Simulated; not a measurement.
# YCo3B2 (P6/mmm): reference runs, part 2 of 2

The steps go on from the part before.

## 3. Single point, PBE, collinear spin, ferromagnetic start (atoms moved at random, drawn with an rms of 0.05 Å)

The input, input.yaml:

```yaml
crystal:
  lattice:
    - [5.033, 0.0, 0.0]
    - [-2.5165, 4.3587058572, 0.0]
    - [0.0, 0.0, 3.038]
  atoms:
    - { symbol: "Y", position: [0.017086, 0.006329, 0.006654] }
    - { symbol: Co, position: [0.001165, 0.503173, 0.499594], spin: 2.0 }
    - { symbol: Co, position: [0.492829, 0.498617, 0.512556], spin: 2.0 }
    - { symbol: Co, position: [0.500485, 0.00552, 0.508538], spin: 2.0 }
    - { symbol: B, position: [0.672584, 0.328807, -0.008534] }
    - { symbol: B, position: [0.325439, 0.64756, 0.010861] }
hamiltonian:
  xc: pbe
  pseudopotentials: { kind: paw }
magnetization:
  spin_polarized: true
kpoints:
  mp_grid: { grid: [6, 6, 9] }
scf:
  occupations: { method: fermi_dirac, width: 0.05 }
output:
  forces: true
  stress: true
  eigenvalues: true
  write_density: true
  write_potential: true
  elf: true
  volumetric_format: npy
```

Potentials or basis: built-in PAW.

On the command line:

```sh
$ dft run input.yaml --threads 2 --pin off --max-ram 5120MiB --backend cpu --events-out ev --progress --plain --runs-dir out
```

Standard output:

```text
[... 146 lines left out ...]
  k-point 1 ↑: bands = ["-78.9124", "-78.8888", "-78.8808", "-42.5024", "-42.3275", "-42.3198", "-42.2542", "-42.2295", "-42.2233", "-41.9534", "-41.9455", "-41.8792", "-25.7361", "-5.8133", "-5.8110", "-5.4805", "5.3921", "9.7677", "10.5071", "10.6165", "11.9910", "12.2021", "12.5006", "13.4515", "13.4920", "13.7760", "13.8441", "15.1040", "15.1275", "15.1511", "15.1704", "15.4510", "15.6398", "15.8420", "16.3668", "16.7036", "17.3283", "17.3399", "17.8298", "20.9710", "20.9909", "22.8262", "22.9493", "23.0094", "23.5052"]
  k-point 2 ↑: bands = ["-78.9121", "-78.8885", "-78.8805", "-42.5019", "-42.3270", "-42.3194", "-42.2606", "-42.2354", "-42.2291", "-41.9529", "-41.9450", "-41.8788", "-25.6905", "-5.8848", "-5.7638", "-5.7615", "5.9537", "9.4757", "11.0817", "11.1623", "11.6577", "12.5126", "12.9143", "13.1897", "13.2622", "13.5621", "13.6038", "14.9770", "15.0245", "15.2063", "15.2174", "15.3363", "15.7488", "15.9975", "16.0745", "16.3704", "17.0079", "17.0156", "19.0742", "20.3506", "20.4564", "21.5924", "22.7697", "22.9012", "23.5060"]
  k-point 163 ↓: bands = ["-78.8715", "-78.8423", "-78.7962", "-42.3880", "-42.3211", "-42.2433", "-42.2221", "-42.1923", "-42.1374", "-41.9298", "-41.8993", "-41.8523", "-25.6062", "-6.5739", "-5.6831", "-5.6741", "8.6740", "8.7421", "10.1086", "11.3574", "11.7838", "12.8351", "12.9161", "12.9576", "13.4542", "13.6537", "13.9776", "14.4014", "14.5467", "14.8405", "14.9569", "15.3042", "15.3789", "15.4546", "15.8986", "16.2863", "17.3490", "18.1433", "19.5425", "19.8875", "20.3989", "21.0890", "21.6597", "23.4780", "23.8505"]
```

rho_z.tsv:

```text
# z_ang	rho[e/angstrom^3]	rho_spin[e/angstrom^3]
# format = dft-planar-average/11
# lattice	5.033000000	0.000000000	0.000000000
# lattice	-2.516500000	4.358705857	0.000000000
# lattice	0.000000000	0.000000000	3.038000000
# sites	6
# site	39	0.070066909	0.027586249	0.020214852
# site	27	-1.260371410	2.193183102	1.517766572
# site	27	1.225638677	2.173324838	1.557145128
# site	27	2.505049925	0.024060056	1.544938444
# site	5	2.557672457	1.433172997	-0.025926292
# site	5	0.008349747	2.822523565	0.032995718
0.000000	5.677588e-1	-5.499739e-4
0.126583	5.653037e-1	-5.027307e-4
0.253167	5.528256e-1	-3.540729e-4
0.379750	5.239069e-1	-1.357453e-4
0.506333	4.819317e-1	1.309140e-4
0.632917	4.445671e-1	4.428111e-4
[... 16 lines left out ...]
2.784833	5.485081e-1	-3.179247e-4
2.911417	5.638686e-1	-4.835514e-4
```

Run time: 4.7 min. Hardware: 2 threads of Arm Neoverse V2, shared host; peak memory 0.87 GiB.

Results:

| Item | Value |
| --- | --- |
| Free energy | -19541.8223 eV |
| Pressure | -3.1 GPa |
| Largest force | 0.633 eV/Å |
| Band gap on the k mesh | none (metal or under the smearing width) |
| Net moment | 0.13 μB per cell |
| Absolute moment | 0.16 μB per cell |
| Site moments | Y -0.00; Co +0.03, +0.04, +0.07; B -0.00 μB |

Forces in eV/Å, atoms in the order of the input:
```
Y   -0.543 -0.321  0.003
Co  -0.181 -0.085  0.085
Co   0.545  0.258 -0.190
Co   0.317 -0.405 -0.188
B   -0.148  0.055  0.511
B    0.010  0.498 -0.220
```

Stress tensor (GPa, compression positive):
```
-3.05  0.00 -0.22
 0.00 -2.92  0.05
-0.22  0.05 -3.39
```

Levels at points of the mesh, in eV from the Fermi level:
Spin up:
```tsv
k point	band 31	band 32	band 33	band 34	band 35	band 36	band 37	band 38
(0.00, 0.00, 0.00)	-0.58	-0.51	-0.33	-0.32	0.53	1.38	1.40	1.59
(0.00, -0.50, 0.00)	-1.09	-1.02	-0.56	-0.46	0.87	1.30	1.63	3.01
(-0.50, 0.00, 0.00)	-1.08	-1.02	-0.54	-0.42	0.89	1.30	1.56	3.08
(-0.50, -0.50, 0.00)	-1.06	-1.03	-0.55	-0.44	0.87	1.29	1.57	3.05
```
Spin down:
| k point | band 31 | band 32 | band 33 | band 34 | band 35 | band 36 | band 37 | band 38 |
| --- | --- | --- | --- | --- | --- | --- | --- | --- |
| (0.00, 0.00, 0.00) | -0.55 | -0.49 | -0.32 | -0.30 | 0.57 | 1.39 | 1.41 | 1.67 |
| (0.00, -0.50, 0.00) | -1.06 | -0.98 | -0.52 | -0.44 | 0.88 | 1.34 | 1.65 | 3.02 |
| (-0.50, 0.00, 0.00) | -1.05 | -0.99 | -0.47 | -0.38 | 0.89 | 1.36 | 1.56 | 3.09 |
| (-0.50, -0.50, 0.00) | -1.04 | -0.99 | -0.49 | -0.41 | 0.88 | 1.34 | 1.58 | 3.06 |

Caveat: the starting moments weren't kept.
